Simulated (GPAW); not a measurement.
# Cu (Fm-3m) in GPAW: a series of runs

Aim: see how the results for Cu move with the level of theory and the settings. Levels: revPBE+D3, PBE, PBE+D4, PBEsol. Tasks: equation of state, band structure, single point.

All numbers are computed with GPAW 26.7.0; they aren't measurements. Logs are shortened: lines on timing, memory, paths and dates and some standing lists are left out, and cuts for length are marked. The log counts tension as positive stress, the text compression.

## 1. The crystal as given

Symmetry: Fm-3m, No. 225, cubic system. The conventional cell has a = 3.615 Å, b = 3.615 Å, c = 3.615 Å, α = 90.00°, β = 90.00°, γ = 90.00°. Around Cu (site symmetry m-3m) lie 12 Cu at 2.56 Å.

## 2. Equation of state, revPBE+D3

Contents of run.py:

```python
from ase.calculators.mixing import SumCalculator
from ase.eos import EquationOfState
from ase.io import Trajectory, read
from ase.units import GPa
from dftd3.ase import DFTD3
from gpaw import GPAW, PW

atoms = read('Cu.cif')

traj = Trajectory('eos.traj', 'w')
volumes, energies = [], []
for x in [0.94, 0.96, 0.98, 1.0, 1.02, 1.04, 1.06]:
    a = atoms.copy()
    a.set_cell(atoms.cell * x**(1 / 3), scale_atoms=True)
    calc = GPAW(mode=PW(600),
                xc='revPBE',
                kpts={'size': (13, 13, 13), 'gamma': True},
                occupations={'name': 'fermi-dirac', 'width': 0.05},
                nbands=14,
                convergence={'density': 1e-05, 'energy': 1e-05},
                maxiter=150,
                txt=f'eos-{x:.2f}.txt')
    a.calc = SumCalculator([calc, DFTD3(method='revpbe', damping='d3zero')])
    energies.append(a.get_potential_energy())
    volumes.append(a.get_volume())
    p = -a.get_stress()[:3].mean() / GPa
    calc.write(f'eos-{x:.2f}.gpw')
    traj.write(a)
    print(f'{x:.2f} {volumes[-1]:10.4f} A^3 {energies[-1]:14.6f} eV {p:9.3f} GPa', flush=True)

v0, e0, B = EquationOfState(volumes, energies, eos='birchmurnaghan').fit()
print(f'V0 = {v0:.4f} A^3, E0 = {e0:.6f} eV, B0 = {B / GPa:.2f} GPa')
```

Contents of Cu.cif:

```cif
data_Cu
_cell_length_a 2.55619101
_cell_length_b 2.55619101
_cell_length_c 2.55619101
_cell_angle_alpha 60.00000000
_cell_angle_beta 60.00000000
_cell_angle_gamma 60.00000000
_space_group_name_H-M_alt 'P1'
_space_group_name_Hall 'P 1'
_space_group_IT_number 1
loop_
_space_group_symop_operation_xyz
'x,y,z'
loop_
_atom_site_label
_atom_site_type_symbol
_atom_site_symmetry_multiplicity
_atom_site_Wyckoff_symbol
_atom_site_fract_x
_atom_site_fract_y
_atom_site_fract_z
_atom_site_occupancy
Cu1 Cu 1 a 0.0000000000 0.0000000000 0.0000000000 1
```

Potentials or basis: the program's PAW data sets (release 1.2.1) made for this functional, pw.

Run with:

```bash
OMP_NUM_THREADS=1 python run.py
```

The program printed:

```text
__  _  _
 | _ |_)|_||  |
 |__||  | ||/\| - 26.7.0

Input parameters:
  mode=PW(ecut=600.0),
  convergence={'density': 1e-05, 'energy': 1e-05},
  kpts=MonkhorstPack(size=(13, 13, 13), gamma=True),
  maxiter=150,
  nbands=14,
  occupations=Occupations(name='fermi-dirac', width=0.05),
  xc=XC(name='revPBE')

Diagonalizing LCAO Hamiltonian
Converting LCAO to pw mode

       Cu

Atoms  # Å, Bohr magnetons
|   | symbol |        x |        y |        z |    initial magnetic moments |
|---|--------|----------|----------|----------|-----------------------------|
| 0 |     Cu | 0.000000 | 0.000000 | 0.000000 | ( 0.0000,  0.0000,  0.0000) |

Unit cell  # Å
| periodic |        x |        y |        z |  lengths |    angles |
|----------|----------|----------|----------|----------|-----------|
|      yes | 2.521644 | 0.000000 | 0.000000 | 2.521644 | 60.000000 |
|      yes | 1.260822 | 2.183807 | 0.000000 | 2.521644 | 60.000000 |
|      yes | 1.260822 | 0.727936 | 2.058913 | 2.521644 | 60.000000 |

Number of symmetries: 48
Symmetry operations  # r_c * U_cc + t_c -> r_c
|    | kind |            matrix            |
|----|------|------------------------------|
|  0 |  σ   |  1, 0, 0,  1, 0,-1,  1,-1, 0 |
|  1 |  C2  |  1, 0, 0,  1,-1, 0,  1, 0,-1 |
|  2 |  E   |  1, 0, 0,  0, 1, 0,  0, 0, 1 |
|  3 |  σ   |  1, 0, 0,  0, 0, 1,  0, 1, 0 |
|  4 |  C4  |  1, 0,-1,  1, 0, 0,  1,-1, 0 |
|  5 |  S6  |  1, 0,-1,  1,-1, 0,  1, 0, 0 |
|  6 |  σ   |  1, 0,-1,  0, 1,-1,  0, 0,-1 |
|  7 |  C3  |  1, 0,-1,  0, 0,-1,  0, 1,-1 |
|  8 |  S6  |  1,-1, 0,  1, 0, 0,  1, 0,-1 |
|  9 |  C4  |  1,-1, 0,  1, 0,-1,  1, 0, 0 |
| 10 |  C3  |  1,-1, 0,  0,-1, 1,  0,-1, 0 |
| 11 |  σ   |  1,-1, 0,  0,-1, 0,  0,-1, 1 |
| 12 |  σ   |  0, 1, 0,  1, 0, 0,  0, 0, 1 |
| 13 |  C4  |  0, 1, 0,  0, 1,-1, -1, 1, 0 |
| 14 |  C3  |  0, 1, 0,  0, 0, 1,  1, 0, 0 |
| 15 |  S6  |  0, 1, 0, -1, 1, 0,  0, 1,-1 |
| 16 |  C2  |  0, 1,-1,  1, 0,-1,  0, 0,-1 |
| 17 |  σ   |  0, 1,-1,  0, 1, 0, -1, 1, 0 |
| 18 |  S4  |  0, 1,-1,  0, 0,-1,  1, 0,-1 |
| 19 |  C4  |  0, 1,-1, -1, 1, 0,  0, 1, 0 |
| 20 |  C3  |  0, 0, 1,  1, 0, 0,  0, 1, 0 |
| 21 |  σ   |  0, 0, 1,  0, 1, 0,  1, 0, 0 |
| 22 |  S6  |  0, 0, 1,  0,-1, 1, -1, 0, 1 |
| 23 |  C4  |  0, 0, 1, -1, 0, 1,  0,-1, 1 |
| 24 |  S4  |  0, 0,-1,  1, 0,-1,  0, 1,-1 |
| 25 |  C3  |  0, 0,-1,  0, 1,-1,  1, 0,-1 |
| 26 |  C2  |  0, 0,-1,  0,-1, 0, -1, 0, 0 |
| 27 |  S6  |  0, 0,-1, -1, 0, 0,  0,-1, 0 |
| 28 |  S4  |  0,-1, 1,  1,-1, 0,  0,-1, 0 |
| 29 |  C4  |  0,-1, 1,  0, 0, 1, -1, 0, 1 |
| 30 |  C2  |  0,-1, 1,  0,-1, 0,  1,-1, 0 |
| 31 |  σ   |  0,-1, 1, -1, 0, 1,  0, 0, 1 |
| 32 |  C3  |  0,-1, 0,  1,-1, 0,  0,-1, 1 |
| 33 |  S6  |  0,-1, 0,  0, 0,-1, -1, 0, 0 |
| 34 |  S4  |  0,-1, 0,  0,-1, 1,  1,-1, 0 |
| 35 |  C2  |  0,-1, 0, -1, 0, 0,  0, 0,-1 |
| 36 |  C2  | -1, 1, 0,  0, 1, 0,  0, 1,-1 |
| 37 |  S6  | -1, 1, 0,  0, 1,-1,  0, 1, 0 |
| 38 |  S4  | -1, 1, 0, -1, 0, 1, -1, 0, 0 |
| 39 |  C3  | -1, 1, 0, -1, 0, 0, -1, 0, 1 |
| 40 |  S6  | -1, 0, 1,  0, 0, 1,  0,-1, 1 |
| 41 |  C2  | -1, 0, 1,  0,-1, 1,  0, 0, 1 |
| 42 |  C3  | -1, 0, 1, -1, 1, 0, -1, 0, 0 |
| 43 |  S4  | -1, 0, 1, -1, 0, 0, -1, 1, 0 |
| 44 |  C2  | -1, 0, 0,  0, 0,-1,  0,-1, 0 |
| 45 |  i   | -1, 0, 0,  0,-1, 0,  0, 0,-1 |
| 46 |  σ   | -1, 0, 0, -1, 1, 0, -1, 0, 1 |
| 47 |  C2  | -1, 0, 0, -1, 0, 1, -1, 1, 0 |

BZ-sampling:
  Number of BZ points: 2197
  Number of IBZ points: 84

  Monkhorst-Pack size: [13, 13, 13]
  Monkhorst-Pack shift: [0, 0, 0]

K-points  # in reciprocal-cell coordinates
|     |                                coordinates |     weight |
|-----|--------------------------------------------|------------|
|   0 | (  0.00000000,   0.00000000,   0.00000000) | 0.00045517 |
|   1 | (  0.07692308,   0.07692308,   0.00000000) | 0.00273100 |
|   2 | (  0.07692308,   0.07692308,   0.07692308) | 0.00364133 |
|   3 | (  0.15384615,   0.07692308,   0.07692308) | 0.00546199 |
|   4 | (  0.15384615,   0.15384615,   0.00000000) | 0.00273100 |
|   5 | (  0.15384615,   0.15384615,   0.07692308) | 0.01092399 |
|   6 | (  0.15384615,   0.15384615,   0.15384615) | 0.00364133 |
|   7 | (  0.23076923,   0.15384615,   0.07692308) | 0.01092399 |
|   8 | (  0.23076923,   0.15384615,   0.15384615) | 0.01092399 |
|   9 | (  0.23076923,   0.23076923,   0.00000000) | 0.00273100 |
| ... |                                            |            |
|  83 | (  0.46153846,   0.46153846,   0.46153846) | 0.00364133 |

Plane wave coefficients: 388
Cutoff: 600.0 eV

Spin-components: 1 (collinear spins)
Bands:           14
Projectors:      6
Spin-degeneracy: 2
Datatype:        complex128

Parallelization:
  kpt:    1
  domain: 1
  band:   1

Density:
  Valence electrons: 11.0
  Components: 1
  Grid points: [15 15 15]
  Charge: 0.0  # |e|

Potential:
  Grid points: [15 15 15]

species:
  Cu:
    name:    Copper
    Z:       29.0
    valence: 11
    core:    18
    charge:  0.0  # [|e|]
    compensation charges:
      type: gauss
      rc: 0.33  # [Å]
      lmax: 2
    cutoffs:
      filter: 2.06  # [Å]
      core: 2.43  # [Å]
    projectors
    | kind |    occ | energy [eV] | rcut [Å] |
    |------|--------|-------------|----------|
    |   4s |  1.000 |      -4.507 |    1.164 |
    |   4p |  0.000 |      -0.684 |    1.164 |
    |   3d | 10.000 |      -4.958 |    1.058 |
    |    s |        |      22.704 |    1.164 |
    |    p |        |      26.527 |    1.164 |
    |    d |        |      22.253 |    1.058 |

    Using partial waves for Cu as LCAO basis

Reference energy: -45025.542991  # eV

eigensolver:
  PPCG
  Converge bands: occupied
  niter=2

density mixing:
  MSR1-Mixer
  Pratt-step length: 0.05
  Maximum mixing coefficient: 0.75
  Old densities: 10
  SVD Regularization: 0.005
  Good broyden scale: 1.0
  Trust region scale: 1.0
  Backstep threshold: 4.0
  History deletion threshold: 6.0
  Fourier metric: weight=20.0, sigma=0.015

occupation numbers:
  Fermi-Dirac:
    width: 0.0500  # eV

poisson solver:
  ecut: 4800.0  # eV

xc functional:
  name: revPBE with 2 nearest neighbor stencil

convergence criteria:
- Maximum integral of absolute [dens]ity change: 1e-05 electrons / valence electron
- Maximum [total energy] change in last 3 cyles: 1e-05 eV / valence electron
- Maximum integral of absolute [eigenst]ate change: 4e-08 eV^2 / valence electron
maximum number of iterations: 150

SCF iterations
|iter     | |      energy | eigst |  dens |
|---------|-|-------------|-------|-------|
|iter:   1| |   -4.177622 | -0.44 |       |
|iter:   2| |   -3.822056 | -3.05 | -0.90 |
|iter:   3| |   -3.254709 | -2.03 | -1.00 |
|iter:   4| |   -3.246083 | -3.90 | -1.81 |
|iter:   5| |   -3.240132 | -3.35 | -1.95 |
|iter:   6| |   -3.240138 | -6.46 | -3.48 |
|iter:   7| |   -3.240133c| -6.01 | -3.48 |
|iter:   8| |   -3.240133c| -8.77c| -4.53 |
|iter:   9| |   -3.240133c| -8.57c| -5.24c|

Converged in 9 steps
Energy contributions relative to reference atoms: (reference = -45025.542991)

Energy contributions:
  Kinetic:         -10.882771
  Coulomb:           8.565419
  Zero:              0.065839
  External:          0.000000
  Xc:               -0.987254
  Entropy:          -0.002732
  Spinorbit:         0.000000
  ----------------------------
  Free energy:      -3.241499
  Extrapolated:     -3.240133

dipole moment: (-10.983566, -6.341365, -4.484022)  # |e|*Ang

Fermi level: 8.881
Eigenvalues  # (at kpt = [0.000, 0.000, 0.000])
| band index |      eig [eV] | occ [0-2] |
|------------|---------------|-----------|
|          0 |        -0.991 |     2.000 |
|          1 |         5.542 |     2.000 |
|          2 |         5.542 |     2.000 |
|          3 |         5.542 |     2.000 |
|          4 |         6.410 |     2.000 |
|          5 |         6.410 |     2.000 |
|          6 |        31.934 |     0.000 |
|          7 |        34.766 |     0.000 |
|          8 |        34.766 |     0.000 |
|          9 |        34.766 |     0.000 |
|         10 |        37.014 |     0.000 |
|         11 |        37.014 |     0.000 |
|         12 |        37.014 |     0.000 |
|         13 |        40.784 |     0.000 |

No gap
No difference between direct/indirect transitions

Stress tensor  # eV/Ang^3
|         x |         y |         z |
|-----------|-----------|-----------|
| -0.088127 |  0.000000 |  0.000000 |
|  0.000000 | -0.088127 | -0.000000 |
| -0.000000 | -0.000000 | -0.088127 |

# Writing to eos-0.96.gpw (mode='')
```

stdout:

```text
0.94    11.1018 A^3      -4.123959 eV     0.638 GPa
0.96    11.3380 A^3      -4.122697 eV    -2.747 GPa
0.98    11.5742 A^3      -4.116722 eV    -5.716 GPa
1.00    11.8104 A^3      -4.106620 eV    -8.317 GPa
1.02    12.0466 A^3      -4.092921 eV   -10.601 GPa
1.04    12.2828 A^3      -4.076066 eV   -12.596 GPa
1.06    12.5190 A^3      -4.056451 eV   -14.336 GPa
V0 = 11.1601 A^3, E0 = -4.124120 eV, B0 = 166.48 GPa
```

Run time: 29 s. Hardware: 1 thread of AMD EPYC 9R45 (Zen 5), shared host; peak memory 0.19 GiB.

Results:

```yaml
Equilibrium_volume: 11.16 Å³/atom
Bulk_modulus: 166 GPa
Pressure_derivative_of_the_bulk_modulus: 5.3
```

Energy against volume, from the lowest point:
```csv
volume (Å³/atom),energy (meV/atom)
11.102,0.00
11.338,1.26
11.574,7.24
11.810,17.34
12.047,31.03
12.283,47.88
12.519,67.49
```

Caveat: with these Cu and Au data sets, volumes or pressures lay over 1.5 % or 2 GPa off other programs in two to four cells of ten.

## 3. Band structure, PBE

Contents of run.py:

```python
from ase.dft.bandgap import bandgap
from ase.io import read, write
from gpaw import GPAW

atoms = read('POSCAR')

calc = GPAW(mode='lcao',
            h=0.2,
            basis='dzp',
            xc='PBE',
            kpts={'size': (13, 13, 13), 'gamma': True},
            occupations={'name': 'fermi-dirac', 'width': 0.05},
            convergence={'density': 1e-05, 'energy': 1e-05},
            maxiter=150,
            txt='gpaw.txt')
atoms.calc = calc
energy = atoms.get_potential_energy()
forces = atoms.get_forces()
calc.write('gs.gpw')
write('result.traj', atoms)
print(f'Energy: {energy:.6f} eV')
print('Forces (eV/A):')
print(forces.round(4))
print('Fermi level:', round(calc.get_fermi_level(), 4), 'eV')
print(f'Gap: {bandgap(calc)[0]:.4f} eV, direct: {bandgap(calc, direct=True)[0]:.4f} eV')

path = atoms.cell.bandpath('GXWKGLUWLK,UX', npoints=100, eps=1e-4)
bs_calc = calc.fixed_density(kpts=path, symmetry='off', txt='bands.txt')
bs = bs_calc.band_structure()
bs.write('bs.json')
print(f'Gap on the path: {bandgap(bs_calc)[0]:.4f} eV')
```

Contents of POSCAR:

```
Cu
1.0
    0.0000000000      1.8075000000      1.8075000000
    1.8075000000      0.0000000000      1.8075000000
    1.8075000000      1.8075000000      0.0000000000
Cu
1
Direct
    0.0000000000      0.0000000000      0.0000000000
```

Potentials or basis: GPAW PAW data sets (gpaw-data 1.2.1), lcao:dzp.

Run with:

```bash
OMP_NUM_THREADS=1 python run.py
```

gpaw.txt:

```text
__  _  _
 | _ |_)|_||  |
 |__||  | ||/\| - 26.7.0

Input parameters:
  mode=LCAO(),
  basis={'default': 'dzp'},
  convergence={'density': 1e-05, 'energy': 1e-05},
  h=0.2,
  kpts=MonkhorstPack(size=(13, 13, 13), gamma=True),
  maxiter=150,
  occupations=Occupations(name='fermi-dirac', width=0.05),
  xc=XC(name='PBE')

       Cu

Atoms  # Å, Bohr magnetons
|   | symbol |        x |        y |        z |    initial magnetic moments |
|---|--------|----------|----------|----------|-----------------------------|
| 0 |     Cu | 0.000000 | 0.000000 | 0.000000 | ( 0.0000,  0.0000,  0.0000) |

Unit cell  # Å
| periodic |        x |        y |        z |  lengths |    angles |
|----------|----------|----------|----------|----------|-----------|
|      yes | 0.000000 | 1.807500 | 1.807500 | 2.556191 | 60.000000 |
|      yes | 1.807500 | 0.000000 | 1.807500 | 2.556191 | 60.000000 |
|      yes | 1.807500 | 1.807500 | 0.000000 | 2.556191 | 60.000000 |

Number of symmetries: 48
Symmetry operations  # r_c * U_cc + t_c -> r_c
|    | kind |            matrix            |
|----|------|------------------------------|
|  0 |  σ   |  1, 0, 0,  1, 0,-1,  1,-1, 0 |
[... 346 lines left out ...]
|iter:   5| |   -3.461560 |      c| -2.10 |
|iter:   6| |   -3.461551 |      c| -3.50 |
|iter:   7| |   -3.461548c|      c| -3.80 |
|iter:   8| |   -3.461548c|      c| -5.37c|

Converged in 8 steps
Energy contributions relative to reference atoms: (reference = -45021.451841)

Energy contributions:
  Kinetic:         -20.271146
  Coulomb:          17.441174
  Zero:              0.049037
  External:          0.000000
  Xc:               -0.678816
  Entropy:          -0.003595
  Spinorbit:         0.000000
  ----------------------------
  Free energy:      -3.463345
  Extrapolated:     -3.461548

dipole moment: (-7.916013, -7.916013, -7.916013)  # |e|*Ang

Fermi level: 8.317
Eigenvalues  # (at kpt = [0.000, 0.000, 0.000])
| band index |      eig [eV] | occ [0-2] |
|------------|---------------|-----------|
|          0 |        -1.292 |     2.000 |
|          1 |         4.981 |     2.000 |
|          2 |         4.981 |     2.000 |
|          3 |         4.981 |     2.000 |
|          4 |         5.785 |     2.000 |
|          5 |         5.785 |     2.000 |
|          6 |        36.575 |     0.000 |
|          7 |        36.579 |     0.000 |
|          8 |        36.579 |     0.000 |

No gap
No difference between direct/indirect transitions

Forces  # eV/Ang
|       x |        y |        z |
|---------|----------|----------|
| 0.00000 | -0.00000 | -0.00000 |  # Cu   0

# Writing to gs.gpw (mode='')
```

stdout:

```text
Energy: -3.461548 eV
Forces (eV/A):
[[ 0. -0. -0.]]
Fermi level: 8.3167 eV
Gap: 0.0000 eV, direct: 0.0000 eV
Gap on the path: 0.0000 eV
```

It took 68 s on 1 thread of AMD EPYC 9R45 (Zen 5), shared host; peak memory 0.15 GiB.

Results:

| Item | Value |
| --- | --- |
| Free energy | -3.4633 eV |
| Band gap along the path | none (metal or under the smearing width) |

Levels at the corners of the path, in eV from the Fermi level:
```csv
point,band 2,band 3,band 4,band 5,band 6,band 7
Γ,-3.34,-3.34,-3.34,-2.53,-2.53,28.26
X,-4.69,-1.99,-1.83,-1.83,2.07,6.93
W,-3.81,-3.81,-2.57,-1.82,6.51,6.51
K,-4.34,-3.06,-2.40,-2.02,4.36,5.84
Γ,-3.34,-3.34,-3.34,-2.53,-2.53,28.26
L,-3.37,-3.37,-1.97,-1.97,-0.19,3.49
U,-4.34,-3.06,-2.40,-2.02,4.36,5.84
W,-3.81,-3.81,-2.57,-1.82,6.51,6.51
L,-3.37,-3.37,-1.97,-1.97,-0.19,3.49
K,-4.34,-3.06,-2.40,-2.02,4.36,5.84
U,-4.34,-3.06,-2.40,-2.02,4.36,5.84
X,-4.69,-1.99,-1.83,-1.83,2.07,6.93
```

Caveat: the real-space grid adds noise to forces; the basis of atomic orbitals isn't converged, which shifts pressures, moduli and gaps.

[end of part 1 of 2]
